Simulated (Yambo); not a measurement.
# K2S (Fm-3m) in Yambo: convergence with bands in self energy

Aim: find how far bands in self energy must go before the results for K2S settle, at PBEsol. This setting moves, with any that are tied to it; all else stays.

Program: Yambo 5.3.0. These are calculated values, not measurements. Logs are shortened: lines on timing, memory, paths and dates and some standing lists are left out, and cuts for length are marked.

## 1. The structure

It takes space group Fm-3m (No. 225, cubic). Conventional cell: a = 7.414 Å, b = 7.414 Å, c = 7.414 Å, α = 90.00°, β = 90.00°, γ = 90.00°. K (site symmetry -43m) has 4 S at 3.21 Å as nearest neighbours. Around S (site symmetry m-3m) lie 8 K at 3.21 Å.

The cell is a database's computed one.

## 2. With bands in self energy 32

g0w03.in

```
gw0
dyson
el_el_corr
rim_cut
HF_and_locXC
ppa
em1d
RandQpts= 1000000
RandGvec= 50 RL
EXXRLvcs= 74 Ry
VXCRLvcs= 74 Ry
Chimod= "HARTREE"
% BndsRnXp
 1 | 132 |
%
NGsBlkXp= 5 Ry
% LongDrXp
 1 | 1 | 1 |
%
PPAPntXp= 27.21138 eV
% GbndRnge
 1 | 32 |
%
GTermKind= "none"
DysSolver= "n"
ExtendOut
% QPkrange
 1 | 1 | 12 | 14 |
 7 | 7 | 12 | 14 |
%
```

scf.in

```
&CONTROL
  calculation = 'scf'
  prefix = 'pwscf'
  outdir = './tmp'
  pseudo_dir = './pseudo'
/
&SYSTEM
  ibrav = 0
  nat = 3
  ntyp = 2
  ecutwfc = 74
  nbnd = 19
  occupations = 'smearing'
  smearing = 'fd'
  degauss = 0.00367493
  force_symmorphic = .true.
/
&ELECTRONS
  conv_thr = 6d-10
  electron_maxstep = 120
  mixing_beta = 0.5
/
ATOMIC_SPECIES
K     39.0983 K.upf
S     32.0600 S.upf
CELL_PARAMETERS bohr
   0.0000000000    7.0051003424    7.0051003424
   7.0051003424    0.0000000000    7.0051003424
   7.0051003424    7.0051003424    0.0000000000
ATOMIC_POSITIONS bohr
K      3.5025501712    3.5025501712    3.5025501712
K     10.5076505136   10.5076505136   10.5076505136
S      0.0000000000    0.0000000000    0.0000000000
K_POINTS automatic
6 6 6 0 0 0
```

nscf.in

```
&CONTROL
  calculation = 'nscf'
  prefix = 'pwscf'
  outdir = './tmp'
  pseudo_dir = './pseudo'
/
&SYSTEM
  ibrav = 0
  nat = 3
  ntyp = 2
  ecutwfc = 74
  nbnd = 132
  occupations = 'fixed'
  force_symmorphic = .true.
/
&ELECTRONS
  conv_thr = 1d-08
  diago_full_acc = .true.
  diago_thr_init = 1d-06
/
ATOMIC_SPECIES
K     39.0983 K.upf
S     32.0600 S.upf
CELL_PARAMETERS bohr
   0.0000000000    7.0051003424    7.0051003424
   7.0051003424    0.0000000000    7.0051003424
   7.0051003424    7.0051003424    0.0000000000
ATOMIC_POSITIONS bohr
K      3.5025501712    3.5025501712    3.5025501712
K     10.5076505136   10.5076505136   10.5076505136
S      0.0000000000    0.0000000000    0.0000000000
K_POINTS automatic
4 4 4 0 0 0
```

Potentials or basis: PseudoDojo 0.4.1 SR PBEsol standard.

Started as:

```console
$ OMP_NUM_THREADS=1 pw.x -in scf.in > scf.out
$ OMP_NUM_THREADS=1 pw.x -in nscf.in > nscf.out
$ cd tmp/pwscf.save; p2y; mv SAVE ../..; cd ../..
$ OMP_NUM_THREADS=1 yambo
$ mkdir -p g0w03; ln -s $PWD/g0w00/ndb.pp* g0w03/
$ mkdir -p g0w03; ln -s $PWD/g0w00/ndb.RIM g0w03/
$ OMP_NUM_THREADS=1 yambo -F g0w03.in -J g0w03 -C g0w03_out
```

The run converged. Its results:

| Quantity | Value |
| --- | --- |
| Band gap on the k mesh, mean-field level | 2.27 eV, indirect (least direct gap 2.47 eV) |
| Quasiparticle gap | 3.61 eV |
| Least direct quasiparticle gap | 3.80 eV |
| Quasiparticle gap at Γ | 3.80 eV |
| Band gap of the same states before the correction | 2.27 eV |

## 3. With bands in self energy 52

g0w04.in

```
gw0
dyson
el_el_corr
rim_cut
HF_and_locXC
ppa
em1d
RandQpts= 1000000
RandGvec= 50 RL
EXXRLvcs= 74 Ry
VXCRLvcs= 74 Ry
Chimod= "HARTREE"
% BndsRnXp
 1 | 132 |
%
NGsBlkXp= 5 Ry
% LongDrXp
 1 | 1 | 1 |
%
PPAPntXp= 27.21138 eV
% GbndRnge
 1 | 52 |
%
GTermKind= "none"
DysSolver= "n"
ExtendOut
% QPkrange
 1 | 1 | 12 | 14 |
 7 | 7 | 12 | 14 |
%
```

scf.in is that of step 2.

nscf.in is that of step 2.

Potentials or basis: PseudoDojo 0.4.1 SR PBEsol standard.

Started as:

```console
$ OMP_NUM_THREADS=1 pw.x -in scf.in > scf.out
$ OMP_NUM_THREADS=1 pw.x -in nscf.in > nscf.out
$ cd tmp/pwscf.save; p2y; mv SAVE ../..; cd ../..
$ OMP_NUM_THREADS=1 yambo
$ mkdir -p g0w04; ln -s $PWD/g0w00/ndb.pp* g0w04/
$ mkdir -p g0w04; ln -s $PWD/g0w00/ndb.RIM g0w04/
$ OMP_NUM_THREADS=1 yambo -F g0w04.in -J g0w04 -C g0w04_out
```

Results (log left out):

* Band gap on the k mesh, mean-field level: 2.27 eV, indirect (least direct gap 2.47 eV)
* Quasiparticle gap: 3.82 eV
* Least direct quasiparticle gap: 4.00 eV
* Quasiparticle gap at Γ: 4.00 eV
* Band gap of the same states before the correction: 2.27 eV

## 4. With bands in self energy 92

g0w05.in

```
gw0
dyson
el_el_corr
rim_cut
HF_and_locXC
ppa
em1d
RandQpts= 1000000
RandGvec= 50 RL
EXXRLvcs= 74 Ry
VXCRLvcs= 74 Ry
Chimod= "HARTREE"
% BndsRnXp
 1 | 132 |
%
NGsBlkXp= 5 Ry
% LongDrXp
 1 | 1 | 1 |
%
PPAPntXp= 27.21138 eV
% GbndRnge
 1 | 92 |
%
GTermKind= "none"
DysSolver= "n"
ExtendOut
% QPkrange
 1 | 1 | 12 | 14 |
 7 | 7 | 12 | 14 |
%
```

scf.in is that of step 3.

nscf.in is that of step 3.

Started as:

```console
$ OMP_NUM_THREADS=1 pw.x -in scf.in > scf.out
$ OMP_NUM_THREADS=1 pw.x -in nscf.in > nscf.out
$ cd tmp/pwscf.save; p2y; mv SAVE ../..; cd ../..
$ OMP_NUM_THREADS=1 yambo
$ mkdir -p g0w05; ln -s $PWD/g0w00/ndb.pp* g0w05/
$ mkdir -p g0w05; ln -s $PWD/g0w00/ndb.RIM g0w05/
$ OMP_NUM_THREADS=1 yambo -F g0w05.in -J g0w05 -C g0w05_out
```

Results (log left out):

```
Band gap on the k mesh, mean-field level          : 2.27 eV, indirect (least direct gap 2.47 eV)
Quasiparticle gap                                 : 3.93 eV
Least direct quasiparticle gap                    : 4.10 eV
Quasiparticle gap at Γ                            : 4.10 eV
Band gap of the same states before the correction : 2.27 eV
```

## 5. With bands in self energy 132

g0w01.in

```
gw0
dyson
el_el_corr
rim_cut
HF_and_locXC
ppa
em1d
RandQpts= 1000000
RandGvec= 50 RL
EXXRLvcs= 74 Ry
VXCRLvcs= 74 Ry
Chimod= "HARTREE"
% BndsRnXp
 1 | 132 |
%
NGsBlkXp= 5 Ry
% LongDrXp
 1 | 1 | 1 |
%
PPAPntXp= 27.21138 eV
% GbndRnge
 1 | 132 |
%
GTermKind= "none"
DysSolver= "n"
ExtendOut
% QPkrange
 1 | 1 | 12 | 14 |
 7 | 7 | 12 | 14 |
%
```

scf.in is that of step 4.

nscf.in is that of step 4.

Potentials or basis: PseudoDojo 0.4.1 SR PBEsol standard.

Started as:

```console
$ OMP_NUM_THREADS=1 pw.x -in scf.in > scf.out
$ OMP_NUM_THREADS=1 pw.x -in nscf.in > nscf.out
$ cd tmp/pwscf.save; p2y; mv SAVE ../..; cd ../..
$ OMP_NUM_THREADS=1 yambo
$ mkdir -p g0w01; ln -s $PWD/g0w00/ndb.pp* g0w01/
$ mkdir -p g0w01; ln -s $PWD/g0w00/ndb.RIM g0w01/
$ OMP_NUM_THREADS=1 yambo -F g0w01.in -J g0w01 -C g0w01_out
```

Yambo's report:

```text
[... sections 02.01 to 02.04 as in the set-up run ...]

  [02.05] Energies & Occupations
  ==============================

  [X] === General ===
  [X] Electronic Temperature                        :  0.000000  0.000000 [eV K]
  [X] Bosonic    Temperature                        :  0.000000  0.000000 [eV K]
  [X] Finite Temperature mode                       : no
  [X] El. density                                   :  0.23558E+24 [cm-3]
  [X] Fermi Level                                   :  2.549839 [eV]

  [X] === Gaps and Widths ===
  [X] Conduction Band Min                           :  2.271835 [eV]
  [X] Valence Band Max                              :  0.000000 [eV]
  [X] Filled Bands                                  :  12
  [X] Empty Bands                                   :   13  132
  [X] Direct Gap                                    :  2.468811 [eV]
  [X] Direct Gap localized at k                     :  1
  [X] Indirect Gap                                  :  2.271835 [eV]
  [X] Indirect Gap between kpts                     :   7   1
  [X] Last valence band width                       :  0.196976 [eV]
  [X] 1st conduction band width                     :  2.352853 [eV]

 [03] Transferred momenta grid and indexing
 ==========================================

 IBZ Q-points                                      :   8
 BZ  Q-points                                      :   64

 K/Q-points units:
 rlu = crystal or reduced units; cc = cartesian coordinates; iku = interal k-units

 Q [1]          [rlu]:  0.000000  0.000000  0.000000
 Q [2]          [rlu]:  0.91413E-17  0.91413E-17  0.25000
 Q [3]          [rlu]: -0.18283E-16 -0.18283E-16 -0.50000
 Q [4]          [rlu]:  0.21289E-17  0.25000      0.25000
 Q [5]          [rlu]: -0.10642E-16  0.25000      0.50000
 Q [6]          [rlu]: -0.18283E-16  0.25000     -0.25000
 Q [7]          [rlu]: -0.42578E-17 -0.50000     -0.50000
 Q [8]          [rlu]:  0.250000 -0.500000 -0.250000

 [04] Coloumb potential Random Integration (RIM)
 ===============================================

 Summary of Coulomb integrals for non-metallic bands |Q|[au] RIM/Bare

 Q [1] 0.100000E-4 0.997530 * Q [2] 0.194194 1.068569
 Q [4] 0.224236 1.066842 * Q [6] 0.317118 1.029920
 Q [5] 0.371853 1.022712 * Q [3] 0.388388 1.020753
 Q [7] 0.448472 1.017473 * Q [8] 0.501407 1.014532

 [05] Dipoles
 ============

  [05.01] Setup: observables and procedures
  =========================================

  [WARNING] [x,Vnl] slows the Dipoles computation. To neglect it rename the ns.kb_pp file
  [WF-Oscillators/G space/Transverse up loader] Normalization (few states)  min/max  :  0.25742E-17   1.0000

  [WR./g0w01//ndb.dipoles]--------------------------------------------------------
   Brillouin Zone Q/K grids (IBZ/BZ)                :    8   64    8   64
   RL vectors                                       :   8801 [WF]
   Fragmentation                                    : yes
   Electronic Temperature                           :  0.000000 [K]
   Bosonic    Temperature                           :  0.000000 [K]
   DIP band range                                   :    1  132
   DIP band range limits                            :  12  13
   DIP e/h energy range                             : -1.000000 -1.000000 [eV]
   RL vectors in the sum                            :   8801
   [r,Vnl] included                                 : yes
   Bands ordered                                    : yes
   Direct v evaluation                              : no
   Approach used                                    : G-space v
   Dipoles computed                                 : R V P [G-space]
   Wavefunctions                                    : Perdew, Burke & Ernzerhof SOL(X)+Perdew, Burke & Ernzerhof SOL(C)

 [06] Dynamic Dielectric Matrix (PPA)
 ====================================

 [07] Local Exchange-Correlation + Non-Local Fock
 ================================================

 [VXC] Plane waves :   7583
 [EXS] Plane waves :   7583

 QP @ state[ 1 ] K range:  1  1
 QP @ state[ 1 ] b range:  12  14
 QP @ state[ 2 ] K range:   7   7
 QP @ state[ 2 ] b range:  12  14

 [xc] Functional : Perdew, Burke & Ernzerhof SOL(X)+Perdew, Burke & Ernzerhof SOL(C)
 [xc] LIBXC used to calculate xc functional
  PP Number of Atomic Species                      :  2
  NLCC RL compoments                               :   58887
  PP Number of Atomic Species                      :  2
  NLCC RL compoments                               :   58887
 [WR./g0w01//ndb.HF_and_locXC]---------------------------------------------------
  Brillouin Zone Q/K grids (IBZ/BZ)                :    8   64    8   64
  RL vectors                                       :   8801 [WF]
  Fragmentation                                    : no
  Electronic Temperature                           :  0.000000 [K]
  Bosonic    Temperature                           :  0.000000 [K]
  Green`s function   wavefunctions                 : Perdew, Burke & Ernzerhof SOL(X)+Perdew, Burke & Ernzerhof SOL(C)
  Total number of QP states                        :   6
  Exchange RL vectors                              :   7583
  Exchange summation bands                         :  12
  RIM RL components                                :   51
  RIM random points                                :  1000000

 [xc] E_xc :  -10.82516 [Ha]
      E_xc :  -21.65031 [Ry]

  Local XC kind (lXC) : Perdew, Burke & Ernzerhof SOL(X)+Perdew, Burke & Ernzerhof SOL(C)
  Non-Local XC kind (nlXC) : Hartree-Fock

  Corrections @ K [1] :  [eV]
 <12|nlXC|12> = -14.96241  0.10583E-16 <12|lXC|12> = -11.52793  0.37763E-15
 <13|nlXC|13> = -3.222276 -0.32444E-17 <13|lXC|13> = -6.431241  0.000000
 <14|nlXC|14> = -4.102821  0.10976E-17 <14|lXC|14> = -9.009357  0.000000

  Corrections @ K [7] :  [eV]
 <12|nlXC|12> = -15.42975  0.51405E-17 <12|lXC|12> = -11.91488 -0.37763E-15
 <13|nlXC|13> = -2.648947  0.86189E-18 <13|lXC|13> = -6.025015  0.47204E-16
 <14|nlXC|14> = -3.961651 -0.16525E-18 <14|lXC|14> = -8.511136  0.23602E-16

 [08] Dyson equation: Newton solver
 ==================================

  [08.01] G0W0 (W PPA)
  ====================

  [  GW  ] Bands range     :    1  132
  [GW/PPA] G damping       :  0.100000 [eV]

  QP @ state[ 1 ] K range:  1  1
  QP @ state[ 1 ] b range:  12  14
  QP @ state[ 2 ] K range:   7   7
  QP @ state[ 2 ] b range:  12  14

   Current Q-pt index             :  1
   :: PP condition fails/total    :  0.213788
   :: Time ordering fails/rest    :  0.499221
   :: Mean rel dev of PP cond     :  0.213714
   Current Q-pt index             :  2
   :: PP condition fails/total    :  0.208956
   :: Time ordering fails/rest    :  0.501394
   :: Mean rel dev of PP cond     :  0.208881
   Current Q-pt index             :  3
   :: PP condition fails/total    :  0.218060
   :: Time ordering fails/rest    :  0.503425
   :: Mean rel dev of PP cond     :  0.217997
   Current Q-pt index             :   4
   :: PP condition fails/total    :  0.214138
   :: Time ordering fails/rest    :  0.500156
   :: Mean rel dev of PP cond     :  0.214068
   Current Q-pt index             :   5
   :: PP condition fails/total    :  0.213088
   :: Time ordering fails/rest    :  0.498109
   :: Mean rel dev of PP cond     :  0.213027
   Current Q-pt index             :   6
   :: PP condition fails/total    :  0.212878
   :: Time ordering fails/rest    :  0.505538
   :: Mean rel dev of PP cond     :  0.212807
   Current Q-pt index             :   7
   :: PP condition fails/total    :  0.220581
   :: Time ordering fails/rest    :  0.500337
   :: Mean rel dev of PP cond     :  0.220513
   Current Q-pt index             :   8
   :: PP condition fails/total    :  0.213928
   :: Time ordering fails/rest    :  0.496904
   :: Mean rel dev of PP cond     :  0.213874

  [08.02] QP properties and I/O
  =============================

  Legend (energies in eV)
  - B  : Band       - Eo  : bare energy
  - E  : QP energy  - Z   : Renormalization factor
  - So : Sc(Eo)     - S   : Sc(E)
  - dSp: Sc derivative precision

  - lXC: Local XC (Perdew, Burke & Ernzerhof SOL(X)+Perdew, Burke & Ernzerhof SOL(C))
  -nlXC: non-Local XC (Hartree-Fock)

  QP [eV] @ K [1] (iku):  0.000000  0.000000  0.000000
   B=12 Eo= -0.20 E= -1.55 E-Eo= -1.35 Re(Z)=0.80 Im(Z)=-0.155575E-2 nlXC= -14.9624 lXC= -11.5279 So=  1.73710
   B=13 Eo=  2.27 E=  2.60 E-Eo=  0.33 Re(Z)=0.85 Im(Z)=-0.122513E-2 nlXC= -3.22228 lXC= -6.43124 So= -2.82008
   B=14 Eo=  5.42 E=  6.81 E-Eo=  1.40 Re(Z)=0.84 Im(Z)=-0.158464E-2 nlXC= -4.10282 lXC= -9.00936 So= -3.24659

  QP [eV] @ K [7] (iku): -0.500000  0.000000  0.000000
   B=12 Eo=  0.00 E= -1.38 E-Eo= -1.38 Re(Z)=0.80 Im(Z)=-0.152886E-2 nlXC= -15.4297 lXC= -11.9149 So=  1.78188
   B=13 Eo=  3.42 E=  3.83 E-Eo=  0.41 Re(Z)=0.85 Im(Z)=-0.126605E-2 nlXC= -2.64895 lXC= -6.02501 So= -2.89077
   B=14 Eo=  5.22 E=  6.34 E-Eo=  1.12 Re(Z)=0.84 Im(Z)=-0.160851E-2 nlXC= -3.96165 lXC= -8.51114 So= -3.22441

  [WR./g0w01//ndb.QP]-------------------------------------------------------------
   Lattice constants                                :  7.005100  7.005100  7.005100
   Coulomb cutoff potential                         : none
   Electronic Temperature                           :  0.000000 [K]
   Bosonic    Temperature                           :  0.000000 [K]
   Green`s function   energies                      : Perdew, Burke & Ernzerhof SOL(X)+Perdew, Burke & Ernzerhof SOL(C)
   wavefunctions                                    : Perdew, Burke & Ernzerhof SOL(X)+Perdew, Burke & Ernzerhof SOL(C)
   PPA    diel. fun.  energies                      : Perdew, Burke & Ernzerhof SOL(X)+Perdew, Burke & Ernzerhof SOL(C)
   wavefunctions                                    : Perdew, Burke & Ernzerhof SOL(X)+Perdew, Burke & Ernzerhof SOL(C)
   QP tot states                                    :   6
   GW solver                                        : Newton
   GW approximation                                 : PPA
   PPA imaginary Energy                             :  27.21138 ev
   RIM G`s                                          :   51
   RIM random pts                                   :  1000000
   dS/dw steps                                      :  2
   dS/dw step                                       :  0.100000 ev
   X G`s                                            :  169 used
   X G`s                                            :  169 disk
   X bands                                          :    1  132
   X poles                                          :  100.0000 o/o
   X e/h E range                                    : -1.000000 -1.000000 ev
   X Hxc Kernel                                     : HARTREE
   X BZ energy Double Grid                          : no
   X Optical Averaged directions                    : none
   Sc/G bands                                       :    1  132
   Sc/G damping                                     :  0.100000 ev
   Sc bands terminator                              : no
   Sx RL components                                 :   7583

   QP @ state[ 1 ] K range                          :  1  1
   QP @ state[ 1 ] b range                          :  12  14
   QP @ state[ 2 ] K range                          :   7   7
   QP @ state[ 2 ] b range                          :  12  14
   GF energies kind                                 : Perdew, Burke & Ernzerhof SOL(X)+Perdew, Burke & Ernzerhof SOL(C)
   GF WF`s kind                                     : Perdew, Burke & Ernzerhof SOL(X)+Perdew, Burke & Ernzerhof SOL(C)
   Xs energies kind                                 : Perdew, Burke & Ernzerhof SOL(X)+Perdew, Burke & Ernzerhof SOL(C)
   Xs WF`s kind                                     : Perdew, Burke & Ernzerhof SOL(X)+Perdew, Burke & Ernzerhof SOL(C)
```

What came out:

* Band gap on the k mesh, mean-field level: 2.27 eV, indirect (least direct gap 2.47 eV)
* Quasiparticle gap: 3.98 eV
* Least direct quasiparticle gap: 4.15 eV
* Quasiparticle gap at Γ: 4.15 eV
* Band gap of the same states before the correction: 2.27 eV

## 6. The series at a glance

```
bands in self energy  quasiparticle gap at the points computed (eV)
                  32                                          3.607
                  52                                          3.818
                  92                                          3.931
                 132                                          3.980
```

Against the tightest run, the quasiparticle gap at the points computed stays within 0.05 eV from 92 on. The tightest run that finished is the yardstick and may itself not be fully converged.

Caveats: this version prints the column dSc/dw multiplied by 27.2.

Timing: 4 timed runs behind this (inputs of 3 atoms) needed 23 to 70 s of wall time each, on one thread of Arm Neoverse V2. The hosts were shared with other jobs. The ground-state runs before Yambo's aren't counted.
